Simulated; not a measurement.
# MgPb2N2 (P1) in the unnamed code: convergence with k mesh

Aim: find how far k mesh must go before the results for MgPb2N2 settle, at PBE. This setting moves, with any that are tied to it; all else stays.

Program: the unnamed code. These are calculated values, not measurements. Logs are shortened: lines on timing, memory, paths and dates and some standing lists are left out, and cuts for length are marked.

### Step 1. The cell of the first run

The typed cell holds 5 atoms: a = 3.392 Å, b = 3.392 Å, c = 9.235 Å, α = 90.00°, β = 90.00°, γ = 120.00°.

The cell comes from a database or a generator and needn't be the stable form of this composition.

The cell isn't the ideal one: atoms moved at random, drawn with an rms of 0.05 Å.

### Step 2. With k mesh 3 × 3 × 1

File input.yaml:

```yaml
crystal:
  lattice:
    - [3.391744212, 0.0, 0.0]
    - [-1.695872106, 2.9373366507, 0.0]
    - [0.0, 0.0, 9.2349600287]
  atoms:
    - { symbol: Pb, position: [0.329717, 0.661298, 0.716585] }
    - { symbol: Pb, position: [0.654321, 0.328348, 0.288813] }
    - { symbol: Mg, position: [0.000878, 0.025023, 0.003126] }
    - { symbol: "N", position: [0.330524, 0.659727, 0.134547] }
    - { symbol: "N", position: [0.664277, 0.330869, 0.856316] }
hamiltonian:
  xc: pbe
  pseudopotentials: { kind: paw, source: jth }
kpoints:
  mp_grid: { grid: [3, 3, 1] }
scf:
  occupations: { method: methfessel_paxton, width: 0.05 }
output:
  forces: true
  stress: true
  eigenvalues: true
```

Potentials or basis: JTH PAW.

Run with:

```bash
$ dft run input.yaml --threads 2 --pin off --max-ram 5632MiB --backend cpu --events-out ev --progress --plain --runs-dir out
```

Wall time 6 s (2 threads of Arm Neoverse V2, shared host); peak memory 0.7 GiB.

Results:

```yaml
Free_energy: -26379.5194 eV
Pressure: 1.1 GPa
Largest_force: 0.661 eV/Å
Band_gap_on_the_k_mesh: 0.56 eV, direct
```

### Step 3. With k mesh 4 × 4 × 1

input.yaml: that of step 2 with these lines changed.

```diff
@@ -15,3 +15,3 @@
 kpoints:
-  mp_grid: { grid: [3, 3, 1] }
+  mp_grid: { grid: [4, 4, 1] }
 scf:
```

Potentials or basis: JTH PAW.

Run with:

```bash
$ dft run input.yaml --threads 2 --pin off --max-ram 5632MiB --backend cpu --events-out ev --progress --plain --runs-dir out
```

Wall time 8.9 s (2 threads of Arm Neoverse V2, shared host); peak memory 0.76 GiB.

Results:

```
Free energy            : -26379.9787 eV
Pressure               : 0.4 GPa
Largest force          : 0.635 eV/Å
Band gap on the k mesh : 0.59 eV, direct
```

### Step 4. With k mesh 4 × 4 × 2

input.yaml: that of step 3 with these lines changed.

```diff
@@ -15,3 +15,3 @@
 kpoints:
-  mp_grid: { grid: [4, 4, 1] }
+  mp_grid: { grid: [4, 4, 2] }
 scf:
```

Run with:

```bash
$ dft run input.yaml --threads 2 --pin off --max-ram 5632MiB --backend cpu --events-out ev --progress --plain --runs-dir out
```

Run time: 16 s. Hardware: 2 threads of Arm Neoverse V2, shared host; peak memory 0.88 GiB.

What came out:

| Quantity | Value |
| --- | --- |
| Free energy | -26380.0045 eV |
| Pressure | 0.5 GPa |
| Largest force | 0.649 eV/Å |
| Band gap on the k mesh | 0.61 eV, direct |

### Step 5. With k mesh 5 × 5 × 2

input.yaml: that of step 4 with these lines changed.

```diff
@@ -15,3 +15,3 @@
 kpoints:
-  mp_grid: { grid: [4, 4, 2] }
+  mp_grid: { grid: [5, 5, 2] }
 scf:
```

Run with:

```bash
$ dft run input.yaml --threads 2 --pin off --max-ram 5632MiB --backend cpu --events-out ev --progress --plain --runs-dir out
```

Run time: 26 s. Hardware: 2 threads of Arm Neoverse V2, shared host; peak memory 0.97 GiB.

Results:

```yaml
Free_energy: -26380.0756 eV
Pressure: 0.6 GPa
Largest_force: 0.656 eV/Å
Band_gap_on_the_k_mesh: 0.63 eV, direct
```

### Step 6. With k mesh 7 × 7 × 2

input.yaml: that of step 5 with these lines changed.

```diff
@@ -15,3 +15,3 @@
 kpoints:
-  mp_grid: { grid: [5, 5, 2] }
+  mp_grid: { grid: [7, 7, 2] }
 scf:
```

Potentials or basis: JTH PAW.

Run with:

```bash
$ dft run input.yaml --threads 2 --pin off --max-ram 5632MiB --backend cpu --events-out ev --progress --plain --runs-dir out
```

Run time: 49 s. Hardware: 2 threads of Arm Neoverse V2, shared host; peak memory 1.3 GiB.

The run converged. Its results:

```
Free energy            : -26380.0918 eV
Pressure               : 0.6 GPa
Largest force          : 0.652 eV/Å
Band gap on the k mesh : 0.63 eV, direct
```

### Step 7. With k mesh 8 × 8 × 3

input.yaml: that of step 6 with these lines changed.

```diff
@@ -15,3 +15,3 @@
 kpoints:
-  mp_grid: { grid: [7, 7, 2] }
+  mp_grid: { grid: [8, 8, 3] }
 scf:
```

Run with:

```bash
$ dft run input.yaml --threads 2 --pin off --max-ram 5632MiB --backend cpu --events-out ev --progress --plain --runs-dir out
```

It took 95 s on 2 threads of Arm Neoverse V2, shared host; peak memory 1.9 GiB.

It converged, with:

```yaml
Free_energy: -26380.0949 eV
Pressure: 0.6 GPa
Largest_force: 0.654 eV/Å
Band_gap_on_the_k_mesh: 0.64 eV, direct
```

### Step 8. With k mesh 10 × 10 × 4

input.yaml: that of step 7 with these lines changed.

```diff
@@ -15,3 +15,3 @@
 kpoints:
-  mp_grid: { grid: [8, 8, 3] }
+  mp_grid: { grid: [10, 10, 4] }
 scf:
```

Potentials or basis: JTH PAW.

Run with:

```bash
$ dft run input.yaml --threads 2 --pin off --max-ram 5632MiB --backend cpu --events-out ev --progress --plain --runs-dir out
```

Log:

```text
Warning: the checks of this Pb dataset prove no rule for summing its radial tables, as where they were carried onto another mesh than they were made on, and Gregory's rule is taken, under which a leading mesh point left out moves its sums only by what lay on the interval it spanned. That does not make them correct, and they differ from Quantum ESPRESSO's on this file; a re-export a fraction of a mesh step off can move them. hamiltonian.pseudopotentials.radial_quadrature: simpson_from_first_knot sums it by `pw.x`'s rule; on a PAW file no value gives `pw.x`'s numbers. What more to know: hamiltonian.pseudopotentials.radial_quadrature, in the input reference
Warning: the checks of this Mg dataset prove no rule for summing its radial tables, as where they were carried onto another mesh than they were made on, and Gregory's rule is taken, under which a leading mesh point left out moves its sums only by what lay on the interval it spanned. That does not make them correct, and they differ from Quantum ESPRESSO's on this file; a re-export a fraction of a mesh step off can move them. hamiltonian.pseudopotentials.radial_quadrature: simpson_from_first_knot sums it by `pw.x`'s rule; on a PAW file no value gives `pw.x`'s numbers. What more to know: hamiltonian.pseudopotentials.radial_quadrature, in the input reference
Warning: the checks of this N dataset prove no rule for summing its radial tables, as where they were carried onto another mesh than they were made on, and Gregory's rule is taken, under which a leading mesh point left out moves its sums only by what lay on the interval it spanned. That does not make them correct, and they differ from Quantum ESPRESSO's on this file; a re-export a fraction of a mesh step off can move them. hamiltonian.pseudopotentials.radial_quadrature: simpson_from_first_knot sums it by `pw.x`'s rule; on a PAW file no value gives `pw.x`'s numbers. What more to know: hamiltonian.pseudopotentials.radial_quadrature, in the input reference
Warning: RAYON_NUM_THREADS=2 ignored (pool sized by the plan → 2); use --threads N
Engine: dft, aarch64-unknown-linux-gnu
Pseudopotentials: kind: paw
Pseudopotential: Pb, paw, valence charge 14, recommended cutoff 1800 eV (normal), Pb.paw
Pseudopotential: Mg, paw, valence charge 10, recommended cutoff 900 eV (normal), Mg.paw
Pseudopotential: N, paw, valence charge 5, recommended cutoff 1320 eV (normal), N.paw
Functional definition: PBE
  parameter kappa = 0.804
  parameter beta = 0.06672455060314922
  exchange = pbe_x(kappa = kappa, mu = beta*pi^2/3)
  correlation = pbe_c(beta = beta)
Crystal: 5 atoms, lattice volume = 92.005 Å³
Basis set: ecut = 1800 eV, 15957 PW (Γ), exchange–correlation on 96×96×256 points (8 copies of the dense FFT grid, shifted against one another)
Bands: 29, of which v1, the nominal top of the filled ones, is band 24 counted from 1 (23 counted from 0)
Symmetry: 1 space group operations
Space group: P1 (ITA 1), of the structure as read, at distance tolerance 4.5e-5 Å
k-points: 204 of 400 (time reversal used)
Non-local potential: Pb, projectors of the file, l = 0: 2, l = 1: 2, l = 2: 2
Non-local potential: Mg, projectors of the file, l = 0: 2, l = 1: 2
Non-local potential: N, projectors of the file, l = 0: 2, l = 1: 2
PAW form: soft (Blöchl's): semilocal exchange-correlation on the pseudo side does not see the compensation charge
PAW one-centre angular grid: Pb, 590 points (default); XC on 64 Gauss nodes
PAW one-centre angular grid: Mg, 110 points (default); XC on 64 Gauss nodes
PAW one-centre angular grid: N, 110 points (default); XC on 64 Gauss nodes
Initial density: superposition of atomic densities (chi_scale 0.1, normalization cell, long waves kept (reshape's long-wave potential 0.39 eV rms))
Initial wavefunctions: pseudopotential atomic-orbital guess
Functional: x = pbe(κ = 0.804, μ = 0.2195149727645171), c = pbe(β = 0.06672455060314922)
SCF iter   1: F=—  HF=-26383.791872 eV  |F-HF|=—  |Δ(HF+E_count)|=         —  Δρ=8.52e-2  dr2=2.17e1  ethr=3.10e-3  ⟨swp⟩=9.7  Hψ=38575  notcnv=0
preconditioner: auto → Resta (q_TF=auto, 2.448 Å⁻¹)  ε∞=3.8  [insulator: Δε(μ)=1.797 eV  Ē_g=14.633 eV  σ=0.050 eV  W_gap=1.00  n_scr=24 (ndim 8)  ℏωp=24.5 eV  f_vac=0.008  D(μ)=-0.00/eV (n_scr^D=0)  ε∞_Penn≈3.8]
SCF iter   2: F=—  HF=-26380.639101 eV  |F-HF|=—  |Δ(HF+E_count)|=    3.15e0  S|Δr|=    0.00e0  Δρ=5.68e-2  dr2=3.07e0  ethr=3.10e-3  ⟨swp⟩=6.5  Hψ=17641  notcnv=0  defer=204
SCF iter   3: F=—  HF=-26380.184235 eV  |F-HF|=—  |Δ(HF+E_count)|=   4.55e-1  S|Δr|=    0.00e0  Δρ=1.81e-2  dr2=4.83e-1  ethr=3.10e-3  ⟨swp⟩=3.2  Hψ=10688  notcnv=0  defer=191
SCF iter   4: F=—  HF=-26380.110250 eV  |F-HF|=—  |Δ(HF+E_count)|=   7.40e-2  S|Δr|=    0.00e0  Δρ=7.88e-3  dr2=1.29e-1  ethr=1.01e-3  ⟨swp⟩=3.8  Hψ=9152  notcnv=0  defer=192
SCF iter   5: F=—  HF=-26380.097971 eV  |F-HF|=—  |Δ(HF+E_count)|=   1.23e-2  S|Δr|=    0.00e0  Δρ=3.53e-3  dr2=1.32e-2  ethr=2.69e-4  ⟨swp⟩=3.0  Hψ=9693  notcnv=0  defer=204
SCF iter   6: F=—  HF=-26380.096239 eV  |F-HF|=—  |Δ(HF+E_count)|=   1.73e-3  S|Δr|=    0.00e0  Δρ=9.38e-4  dr2=2.12e-3  ethr=2.75e-5  ⟨swp⟩=2.2  Hψ=8198  notcnv=0
automatic band count: iteration 6 solves 28 bands in place of 29: the levels show a gap, and the empty bands left out lie too high to hold charge; the band table lists the bands solved (type scf.n_extra_bands for more)
SCF iter   7: F=—  HF=-26380.096207 eV  |F-HF|=—  |Δ(HF+E_count)|=   3.15e-5  S|Δr|=    0.00e0  Δρ=3.39e-4  dr2=1.08e-4  ethr=4.42e-6  ⟨swp⟩=2.0  Hψ=6713  notcnv=0
SCF iter   8: F=—  HF=-26380.096261 eV  |F-HF|=—  |Δ(HF+E_count)|=   5.34e-5  S|Δr|=    0.00e0  Δρ=1.11e-4  dr2=1.34e-5  ethr=2.25e-7  ⟨swp⟩=2.0  Hψ=7772  notcnv=0
SCF iter   9: F=—  HF=-26380.096382 eV  |F-HF|=—  |Δ(HF+E_count)|=   1.22e-4  S|Δr|=    0.00e0  Δρ=2.54e-5  dr2=6.91e-7  ethr=2.80e-8  ⟨swp⟩=2.0  Hψ=7469  notcnv=0
SCF iter  10: F=-26380.096383 eV  HF=-26380.096383 eV  |F-HF|=7.07e-9  |Δ(HF+E_count)|=   2.55e-7  S|Δr|=    0.00e0  Δρ=4.53e-6  dr2=2.45e-8  ethr=2.08e-10  ⟨swp⟩=9.9  Hψ=37756  notcnv=0
SCF 1 converged in 10 iterations: F = -26380.096383 eV  dr2 = 2.45e-8
SCF converged after 10 iterations
Stability not checked: this state was not tested for a lower state beside it, because cold or Methfessel-Paxton smearing, or corrected tetrahedra, fill the levels in a way that the test cannot read (fill_not_monotonic; see scf.lower_state_search)
Free energy (F): -26380.096383 eV
Harris-Foulkes:  -26380.096383 eV  (|F-HF|=7.07e-9)
Internal energy: -26380.096383 eV  (E = F + TS)
E sigma→0 (E₀):  -26380.096383 eV
Fermi energy:    9.550670 eV
Step filling:    the computed levels leave a gap of 0.6269 eV = 12.5 smearing widths at the electron count; against every level under it full and every level over it empty, smearing changes F+E_penalty+E_count by +1.37e-18 meV and its σ→0 estimate by -2.60e-17 meV
--- Per-component energies (eV) ---
  E_band       = -394.854672
  E_kinetic    = 685.529975
  E_local      = -5338.443802  (includes V_loc(G=0)·N_el)
  E_nonlocal   = 1752.097404
  E_hartree    = 1834.172079
  E_xc         = -317.552930
  E_vxc        = -363.894670  (∫ρ·V_xc dr)
  E_paw        = -21491.573920  (= ΣΔE_a)
  E_vpaw       = -798.485240  (= ΣTr[D̂ρ^β])
  E_aug_tail   = -0.000010  (compensation charges beyond the density's cutoff)
  E_ewald      = -3504.325178
  E_smearing   = 0.000000  (= −TS)
  E_closure    = 0.000000  (closes the sum)
  Σ components = -26380.096383   (vs F -26380.096383, Δ=0.00e0)
--- Forces (eV/Å), atoms counted from 1 ---
  atom   1  Pb    -0.01690366     0.07636245    -0.61372034
  atom   2  Pb     0.08561711     0.01858298    -0.31653347
  atom   3  Mg     0.05139318    -0.19648612    -0.17624345
  atom   4  N     -0.10832461     0.13172228     0.45195789
  atom   5  N     -0.01178475    -0.03018110     0.65456993
  max |Σ_I F_I| component: 3.06e-5 eV/Å
--- Stress (GPa, compression-positive) ---
        0.468226       0.007399       0.256848
        0.007399       0.626204       0.078337
        0.256848       0.078337       0.804210
  P = ⅓ Tr σ = 0.6329 GPa (6.329 kbar)
--- Band table (eV; the first three rows and the last of 204) ---
  k-point 0: bands = ["-65.5329", "-32.3199", "-32.2699", "-32.2667", "-7.5336", "-7.5325", "-7.4965", "-7.2472", "-7.2436", "-7.2014", "-7.2001", "-7.1998", "-6.9229", "-6.9200", "-5.6789", "-5.1624", "0.5489", "1.7850", "6.3712", "8.2227", "8.2494", "8.5581", "8.5835", "9.2238", "9.8610", "11.9672", "16.3100", "16.8283"]
  k-point 1: bands = ["-65.5329", "-32.3199", "-32.2699", "-32.2667", "-7.5336", "-7.5325", "-7.4965", "-7.2472", "-7.2436", "-7.2014", "-7.2001", "-7.1998", "-6.9229", "-6.9200", "-5.6695", "-5.1760", "0.6587", "1.6290", "6.6033", "8.2209", "8.2497", "8.5537", "8.5793", "8.5924", "10.4597", "11.8880", "16.2970", "16.7879"]
  k-point 2: bands = ["-65.5329", "-32.3199", "-32.2699", "-32.2667", "-7.5336", "-7.5325", "-7.4964", "-7.2472", "-7.2436", "-7.2014", "-7.2001", "-7.1997", "-6.9229", "-6.9200", "-5.6597", "-5.1900", "0.8150", "1.4290", "6.9283", "8.0606", "8.2340", "8.2504", "8.5576", "8.5831", "10.8835", "11.7599", "16.2802", "16.7550"]
  k-point 203: bands = ["-65.5322", "-32.3178", "-32.2829", "-32.2701", "-7.8082", "-7.6041", "-7.5506", "-7.3016", "-7.2208", "-7.2026", "-7.1880", "-6.9855", "-6.8824", "-6.8416", "-3.4407", "-3.2114", "1.3669", "1.6416", "5.2156", "5.8024", "6.7572", "7.2014", "7.6098", "7.9543", "9.9382", "11.4242", "12.6674", "15.0535"]
```

It took 3.3 min on 2 threads of Arm Neoverse V2, shared host; peak memory 3.3 GiB.

What came out:

- Free energy: -26380.0964 eV
- Pressure: 0.6 GPa
- Largest force: 0.655 eV/Å
- Band gap on the k mesh: 0.63 eV, indirect (least direct gap 0.64 eV)

### Step 9. With k mesh 12 × 12 × 4

input.yaml: that of step 8 with these lines changed.

```diff
@@ -15,3 +15,3 @@
 kpoints:
-  mp_grid: { grid: [10, 10, 4] }
+  mp_grid: { grid: [12, 12, 4] }
 scf:
```

Potentials or basis: JTH PAW.

Run with:

```bash
$ dft run input.yaml --threads 2 --pin off --max-ram 5632MiB --backend cpu --events-out ev --progress --plain --runs-dir out
```

It took 54 s on 2 threads of Arm Neoverse V2, shared host.

The run was cut off at its time limit.

### Step 10. The series at a glance

| k mesh | energy less the tightest run, at zero smearing (meV/atom) | pressure (GPa) | largest force (eV/Å) | gap on the mesh (eV) | SCF cycles | CPU time (s) | peak memory (GiB) |
| --- | --- | --- | --- | --- | --- | --- | --- |
| 3 × 3 × 1 | 115.39 | 1.06 | 0.661 | 0.558 | 11 | 12 | 0.7 |
| 4 × 4 × 1 | 23.54 | 0.45 | 0.635 | 0.594 | 10 | 17 | 0.76 |
| 4 × 4 × 2 | 18.37 | 0.49 | 0.649 | 0.608 | 10 | 32 | 0.88 |
| 5 × 5 × 2 | 4.16 | 0.58 | 0.656 | 0.632 | 10 | 51 | 0.97 |
| 7 × 7 × 2 | 0.91 | 0.61 | 0.652 | 0.635 | 10 | 98 | 1.3 |
| 8 × 8 × 3 | 0.29 | 0.63 | 0.654 | 0.636 | 10 | 190 | 1.9 |
| 10 × 10 × 4 | 0.00 | 0.63 | 0.655 | 0.627 | 10 | 390 | 3.3 |
| 12 × 12 × 4 | timed out after 54 s | - | - | - | - | - | - |

Against the tightest run, the energy stays within 1 meV/atom from 7 × 7 × 2 on; the pressure stays within 0.1 GPa from 5 × 5 × 2 on; the largest force stays within 0.005 eV/Å from 5 × 5 × 2 on; the gap on the mesh stays within 0.01 eV from 5 × 5 × 2 on. Meshes of other sizes hit other points, so gaps and Fermi surfaces needn't settle smoothly. The tightest run that finished is the yardstick and may itself not be fully converged.

Caveats: spin-orbit coupling is left out, which as a rule narrows the gap of such compounds by several tenths of an eV.
